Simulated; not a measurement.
YHO₂, space group P6_3/mmc, a scan of one input key

Run with the DFT code, driven from Python.

`run_edit.py`
```python
"""Keys set on an Input object, for YHO2."""

import dft as az

yho2 = (
    az.Lattice.from_parameters(3.503551, 3.503551, 9.141197, alpha=90.0, beta=90.0, gamma=120.0)
    .atom("Y", (0.0, 0.0, 0.5))
    .atom("Y", (0.0, 0.0, 0.0))
    .atom("H", (2 / 3, 1 / 3, 0.75))
    .atom("H", (1 / 3, 2 / 3, 0.25))
    .atom("O", (2 / 3, 1 / 3, 0.617052))
    .atom("O", (2 / 3, 1 / 3, 0.882948))
    .atom("O", (1 / 3, 2 / 3, 0.382948))
    .atom("O", (1 / 3, 2 / 3, 0.117052))
)

job = (
    yho2.calculation()
    .mixing("broyden", preconditioner="kerker")
    .functional(az.Functional.LDA)
    .occupations("fixed")  # whole-number filling, right only where there is a gap
    .basis(39 * az.Ry)
    .kpoints(3, 3, 1)  # the mesh must be finer for metals
    .eigensolver("davidson")
    .band_table()
)
typed = job.input()
rows = []
for value in [1, 2, 3]:
    edited = typed.set(az.key.basis.xc_grid, value)
    rep = az.Session.from_dict(edited).plan().execute().report
    rows.append((value, rep["free_energy_ev"], rep["n_iterations"], len(rep["eigenvalues_ev"][0]) if "eigenvalues_ev" in rep else 0))
print("       xc grid            F eV      iterations    bands listed")
for row in rows:
    print(f"{str(row[0]):>14s}  {row[1]:14.5f}  {row[2]:14d}  {row[3]:14d}")
```

```console
$ python run_edit.py
       xc grid            F eV      iterations    bands listed
             1     -9754.52826              10              28
             2     -9754.52826              10              28
             3     -9754.52827              10              28
```

What to keep in mind:
- The settings weren't tested for convergence.
- No spin polarisation was allowed.
- The k-point mesh is coarse, and energy and stress weren't tested for convergence.
- The structure comes from a database of computed cells and needn't be a stable or known phase.
- It ran for 6.9 s on 1 thread of Arm Neoverse V1 (shared host), peak memory 0.37 GiB.

(Lines on the test bed's own set-up are left out of the output.)
